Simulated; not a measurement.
A series in volume scale on Ba2ZrS4

Free energy against uniform scaling of the volume at fixed shape and fractions; periodic cell, basis, potentials, k mesh and filling as listed. The results are calculated, by an electronic-structure code.

The cell before it is scaled or strained (space group I4/mmm, No. 139):
```
cell vectors (Å)
  -2.4946     2.4946     7.9404
   2.4946    -2.4946     7.9404
   2.4946     2.4946    -7.9404
atoms (fractions of the cell vectors)
Ba  0.64184  0.64184  0.00000
Ba  0.35816  0.35816  0.00000
Zr  0.00000  0.00000  0.00000
S   0.50000  0.00000  0.50000
S   0.00000  0.50000  0.50000
S   0.83734  0.83734  0.00000
S   0.16266  0.16266  0.00000
```

Settings of every row: functional PBEsol; dispersion none; potentials PAW; wave cutoff 510 eV; density cutoff 2040 eV; k mesh 6x6x6; k shift 0x0x0; occupations fixed; smearing width 0 eV; spin none; SCF threshold exponent -7.

Limits: stress loosely converged; no spin-orbit coupling, which can matter with elements this heavy; the cell comes from a prototype or a list of computed structures and needn't be the stable phase.

| row | volume scale | V (Å³/atom) | energy above lowest point (meV/atom) | pressure (GPa) |
| --- | --- | --- | --- | --- |
| 1 | 0.94 | 26.542 | ? | ? |
| 2 | 0.96 | 27.107 | 0 | -0.08 |
| 3 | 0.98 | 27.671 | 2.6 | -1.38 |
| 4 | 1 | 28.236 | 9.6 | -2.54 |
| 5 | 1.02 | 28.801 | 20.4 | -3.58 |
| 6 | 1.04 | 29.366 | 34.7 | -4.51 |
| 7 | 1.06 | 29.93 | 52.1 | -5.35 |

Question: what energy above lowest point and pressure should row 1 give?

Worked fit of energy above lowest point. Take u = (V_r/V)^(2/3) − 1 with V_r = 28.518 Å³ an atom, which is twice the finite (Eulerian) strain; such expansions in the strain, on which the Birch-Murnaghan equation of state is built, carry the rest volume and the bulk modulus. The shown rows have u = 0.03441, 0.0203, 0.00665, -0.00656, -0.01935, -0.0317. Least squares give energy above lowest point = 14.52 − 819.6 × u + 11544 × u² meV/atom; a straight line predicts inner rows, each left out in turn, worse (root mean square 4.8 against 0.033 meV/atom). All shown rows lie on it to the printed digit. The withheld row has u = 0.04904, so the fit gives 14.52 − 819.6 × (0.04904) + 11544 × (0.04904)² = 2.1 meV/atom.

The calculation gave 2.2 meV/atom. The fit lies 0.1 meV/atom (4.5 % of the value, 0.19 % of the column's range) below it, one unit of the last digit. This row lies beyond the range of the fit.

Worked fit of pressure. Take u = (V_r/V)^(2/3) − 1 with V_r = 28.518 Å³ an atom, which is twice the finite (Eulerian) strain; such expansions in the strain, on which the Birch-Murnaghan equation of state is built, carry the rest volume and the bulk modulus. The shown rows have u = 0.03441, 0.0203, 0.00665, -0.00656, -0.01935, -0.0317. Least squares give pressure = −3.073 + 78.56 × u + 228.1 × u² + 491 × u³ GPa; a parabola predicts inner rows, each left out in turn, worse (root mean square 0.0057 against 0.0019 GPa). All shown rows lie on it to the printed digit. The withheld row has u = 0.04904, so the fit gives −3.073 + 78.56 × (0.04904) + 228.1 × (0.04904)² + 491 × (0.04904)³ = 1.39 GPa.

The calculation gave 1.37 GPa. The fit lies 0.02 GPa (1.5 % of the value, 0.3 % of the column's range) above it; its largest miss of a shown row is 0.00 GPa. This row lies beyond the range of the fit.

Time and hardware: 7 timed runs behind this (inputs of 7 atoms) needed 23 to 26 s of wall time each (median 24 s), on one thread of AMD EPYC 7571. The hosts were shared, and the program was a development build.
